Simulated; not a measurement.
K2CaC2O6: O-17 NMR of the central transition

Cell: an entry of the Crystallography Open Database (COD), its atoms then relaxed with PBE in this cell.

```cif
data_K2CaC2O6
_symmetry_space_group_name_H-M 'R-3m:H'
_symmetry_Int_Tables_number 166
_cell_length_a 5.3822
_cell_length_b 5.3822
_cell_length_c 18.1560
_cell_angle_alpha 90.000
_cell_angle_beta 90.000
_cell_angle_gamma 120.000
loop_
_atom_site_label
_atom_site_type_symbol
_atom_site_symmetry_multiplicity
_atom_site_Wyckoff_symbol
_atom_site_fract_x
_atom_site_fract_y
_atom_site_fract_z
K K 6 c 0.0000 0.0000 0.2094
Ca Ca 3 a 0.0000 0.0000 0.0000
C C 6 c 0.0000 0.0000 0.5879
O O 18 h 0.1390 0.8610 0.5873
```

One atom of each set is listed; the run and its k-mesh use a cell of 11 atoms with edges of 6.80, 6.80, 6.80 Å.

Computed with an electronic-structure code: DFT, PBE, plane waves and PAW, scalar-relativistic, 420 eV cutoff, Γ-centred 5×5×5 k-points, Fermi–Dirac smearing 0.02 eV.

O-17 has I = 5/2 and Q = -25.58 mb (Pyykkö 2018); at 18.8 T its Larmor frequency is ν₀ = 108.6 MHz. Only the quadrupole interaction is simulated: positions count from each site's isotropic chemical shift, and J coupling is left out, as are shift anisotropy and dipolar coupling, which fast spinning averages.

Problem. Simulate the second-order pattern (fast magic-angle spinning, Gaussian broadening 0.4 kHz) of site O (1 C at 1.30 Å; also 1 Ca at 2.32 Å, 3 K at 2.82–2.98 Å).

Solution. The calculation gives C_Q = -7.44 MHz and η = 0.98, so ν_Q = 1.12 MHz and the centre of gravity lies at -37.3 ppm (-4.05 kHz).

offset (kHz), height and a bar:
```
   -9.375          0 
   -9.055          2 #
   -8.735         11 ###
   -8.415         16 #####
   -8.095         16 #####
   -7.775         17 #####
   -7.455         18 #####
   -7.135         19 ######
   -6.815         20 ######
   -6.495         21 ######
   -6.175         22 #######
   -5.855         24 #######
   -5.535         27 ########
   -5.215         37 ###########
   -4.895         64 ###################
   -4.575         91 ###########################
   -4.255        100 ##############################
   -3.935         73 ######################
   -3.615         56 #################
   -3.295         48 ##############
   -2.975         43 #############
   -2.654         39 ############
   -2.334         35 ###########
   -2.014         33 ##########
   -1.694         31 #########
   -1.374         29 #########
   -1.054         28 ########
   -0.734         26 ########
   -0.414         25 #######
   -0.094         17 #####
    0.226          3 #
    0.546          0
```

The run behind this (11 atoms in its input) took 17 s on one thread of Intel Xeon 6975P-C (Granite Rapids). Command: `dft run input.yaml --threads 1 --pin off --max-ram 3072MiB --backend cpu --events-out ev --progress --plain --runs-dir out`. The host was shared, so the time is rough. The program was a development build.
